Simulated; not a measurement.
Before relaxation, 1 EtOH a cell, tilted, over a hollow Ga-Ga-Sb site (GaSb, F-43m (No. 216), (1 1 0) face):

```xyz
25
Lattice="8.6681 0.0000 0.0000 0.0000 6.1293 0.0000 0.0000 0.0000 26.9172" Properties=species:S:1:pos:R:3 pbc="T T T"
Ga    2.1670    3.0646    8.0000
Ga    6.5011    3.0646    8.0000
Sb    4.3340    1.5323    8.0000
Sb    0.0000    1.5323    8.0000
Ga    4.3340    0.0000   10.1670
Ga    0.0000    0.0000   10.1670
Sb    6.5011    4.5969   10.1670
Sb    2.1670    4.5969   10.1670
Ga    6.5011    3.1144   12.4752
Ga    2.1670    3.1144   12.4752
Sb    0.0000    1.5791   12.3291
Sb    4.3340    1.5791   12.3291
Ga    0.0000   -0.3639   14.0981
Ga    4.3340   -0.3639   14.0981
Sb    2.1670    4.4299   14.8141
Sb    6.5011    4.4299   14.8141
C     5.9597    2.6496   17.5211
C     6.9741    1.7435   16.8341
O     7.4796    0.8019   17.7408
H     5.5883    3.4090   16.8012
H     6.4346    3.1690   18.3802
H     5.0990    2.0504   17.8869
H     6.5011    1.2341   15.9641
H     7.8150    2.3619   16.4553
H     6.7768    0.1095   17.8524
```

Level of theory: DFT PBE+D3(BJ), scalar-relativistic, plane waves, PAW. Cutoff 420 eV; k points 2×3×1 on the computed 25-atom cell (Γ-centred); Gaussian smearing, width 0.10 eV; no spin polarisation. A dipole correction removes the field between periodic images along c.

Atoms 1, 2, 3, 4, 5, 6, 7, 8 (counted from 1) are held. The cell is fixed. Force threshold 0.04 eV/Å.

Q: Where does it end?

A: The energy falls by 0.681 eV in 38 steps, to:

```
CELL_PARAMETERS angstrom
8.66808 0.00000 0.00000
0.00000 6.12926 0.00000
0.00000 0.00000 26.91716
ATOMIC_POSITIONS crystal
Ga 0.25000 0.50000 0.29721
Ga 0.75000 0.50000 0.29721
Sb 0.50000 0.25000 0.29721
Sb 0.00000 0.25000 0.29721
Ga 0.50000 0.00000 0.37772
Ga 0.00000 0.00000 0.37772
Sb 0.75000 0.75000 0.37772
Sb 0.25000 0.75000 0.37772
Ga 0.75135 0.50960 0.46400
Ga 0.24896 0.50408 0.46189
Sb 0.99975 0.25429 0.45864
Sb 0.50039 0.26133 0.45704
Ga 0.00567 0.95130 0.52848
Ga 0.49399 0.94940 0.52296
Sb 0.25290 0.71342 0.54839
Sb 0.74486 0.73897 0.54874
C 0.93946 0.37538 0.66570
C 0.93021 0.29693 0.61256
O 0.02815 0.10814 0.60404
H 0.86628 0.52062 0.66995
H 0.05847 0.41827 0.67562
H 0.89721 0.25108 0.69185
H 0.81104 0.25827 0.60142
H 0.97470 0.42029 0.58672
H 0.99284 0.98943 0.62541
```

The end is the local minimum or symmetric point that this start leads to. The slab is only 6.5 Å thick, so the energy isn't converged with thickness.

Cost: 1 run of about 31 core-minutes, on Intel Xeon 6975P-C (Granite Rapids) (shared hosts).